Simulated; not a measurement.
## ZrTiN2 under changes of volume

One of the cells (10.980 Å³/atom); the others are scaled copies at fixed shape and fractional positions:

```
Zr Ti N
1.0
     1.57391    0.90870    5.11815
    -1.57391    0.90870    5.11815
     0.00000   -1.81740    5.11815
Zr Ti N
1 1 2
Direct
  0.50000 0.50000 0.50000
  0.00000 0.00000 0.00000
  0.25633 0.25633 0.25633
  0.74367 0.74367 0.74367
```

The cell comes from a database or a generator and needn't be the stable form of this composition.

```yaml
Program: an electronic-structure code
Functional: LDA
Potentials_or_basis: built-in PAW
Cutoff: "420 eV (not typed: the program's choice for these potentials)"
k_mesh: 10 × 10 × 10
Occupations: fermi-dirac, width 0.05 eV
Spin: no spin polarisation
```

```tsv
volume (Å³/atom)	energy over the lowest point (meV/atom)	pressure (GPa)	largest force (eV/Å)
10.321	0.00	0.3	0.061
10.541	3.85	-5.7	0.118
10.760	15.47	-11.1	0.170
10.980	34.04	-15.9	0.218
11.200	?	?	?
11.419	89.21	-24.0	0.302
11.639	124.50	-27.4	0.338
```

Task: What does the run at 11.200 Å³/atom give?

Result: Energy over the lowest point 58.85 meV/atom; pressure -20.2 GPa; largest force 0.262 eV/Å.

Worked out: A Birch-Murnaghan fit of order 3 (a polynomial in V^(-2/3)) to the other rows has its minimum at 10.33 Å³/atom with B0 = V·E''(V) = 299 GPa and B' = 4.4 at fixed shape and positions, which overstates the stiffness. It gives 58.93 meV/atom at 11.200 Å³/atom, against the run's 58.85, and -dE/dV = -20.2 GPa, against -20.2.

Energies are extrapolated to zero smearing.

Caveats: the PAW data sets come from PBE, with cores solved anew for the run's functional, which leaves a small shift of forces and pressure.

Cost: 7 timed runs behind this (LDA single point; inputs of 4 atoms) needed 1.4 to 2.1 s of wall time each (median 2 s), on 2 threads of Intel Xeon 6975P-C (Granite Rapids). Launch command: `dft run input.yaml --threads 2 --pin off --max-ram 5632MiB --backend cpu --events-out ev --progress --plain --runs-dir out`. The hosts were shared, so the times are rough. The program was a development build.
